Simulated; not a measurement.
Crystal: LaSi3Ir.

```
Ir La Si
1.0
    -2.13900    2.13900    4.91500
     2.13900   -2.13900    4.91500
     2.13900    2.13900   -4.91500
Ir La Si
1 1 3
Direct
  0.65530 0.65530 0.00000
  0.00000 0.00000 0.00000
  0.41120 0.41120 0.00000
  0.26150 0.76150 0.50000
  0.76150 0.26150 0.50000
```

* Program: an electronic-structure code
* Task: relaxation of cell and atoms
* Functional: LDA
* Potentials or basis: built-in PAW
* Cutoff: 420 eV (not typed: the program's choice for these potentials)
* k mesh: 9 × 9 × 9
* Occupations: fermi-dirac, width 0.05 eV
* Spin: no spin polarisation

At the start: volume 17.99 Å³/atom.

How do energy, volume and symmetry change on relaxing?

It ends after 6 steps and the volume is 17.47 Å³/atom (-2.9 %); space group I4mm (No. 107, to 0.05 Å).

The path:
```csv
step,energy change (eV),largest force (eV/Å),volume (Å³)
1,0.0000,0.2980,89.95
2,-0.0317,0.1425,86.38
3,-0.0376,0.0557,87.35
4,-0.0378,0.0254,87.39
5,-0.0379,0.0043,87.36
6,-0.0374,0.0042,87.36
```

Final structure:
```yaml
crystal:
  lattice:
    - [-2.11594, 2.11594, 4.87783]
    - [2.11594, -2.11594, 4.87783]
    - [2.11594, 2.11594, -4.87783]
  atoms:
    - { symbol: Ir, position: [0.65366, 0.65366, 0.00000] }
    - { symbol: La, position: [0.99883, 0.99883, 0.00000] }
    - { symbol: Si, position: [0.41246, 0.41246, 0.00000] }
    - { symbol: Si, position: [0.26228, 0.76228, 0.50000] }
    - { symbol: Si, position: [0.76228, 0.26228, 0.50000] }
```

Caveat: the plane-wave basis is chosen anew once the cell has moved, so the energies of steps on either side of that aren't comparable; the PAW data sets come from PBE, with cores solved anew for the run's functional, which leaves a small shift of forces and pressure.

Run time: the LDA cell relaxation behind this (5 atoms in its input) took 30 s of wall time on 2 threads of Intel Xeon 6975P-C (Granite Rapids), with a peak memory of 0.53 GiB. The command was `dft run input.yaml --threads 2 --pin off --max-ram 5632MiB --backend cpu --events-out ev --progress --plain --runs-dir out`. The host was shared, so the time is rough. The program was a development build.
